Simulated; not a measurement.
# PbSe: the effect of functional

The system is PbSe.

```
CELL_PARAMETERS angstrom
3.85854 0.00000 0.00000
0.00000 3.85854 0.00000
0.00000 0.00000 3.85854
ATOMIC_POSITIONS crystal
Pb 0.00000 0.00000 0.00000
Se 0.50000 0.50000 0.50000
```

Measurements of this composition are mostly on another form, of space group No. 225.

The cell isn't the ideal one: volume scaled by 1.06.

Alike in all runs:

```yaml
Program: an electronic-structure code
Task: single point
Potentials_or_basis: all-electron LAPW, scalar-relativistic
Cutoff: 148 eV (chosen from the basis error)
Basis_error_allowed: 0.001 eV/atom
k_mesh: 7 × 7 × 7
Occupations: fermi-dirac, width 0.05 eV
Spin: no spin polarisation
```

| functional | pressure (GPa) |
| --- | --- |
| LDA | ? |
| PBEsol | -5.4 |
| r2SCAN | -3.3 |

Task: What does the run with functional LDA give?

Result: Pressure -6.8 GPa.

Wall-clock times with 2 atoms in the input: LDA single point, 6.9 s; PBEsol single point, 7.3 s; r2SCAN single point, 10 s. They ran on one thread of Arm Neoverse V1. Each time covers all that its run computed. The hosts were shared with other jobs. The program was a development build.
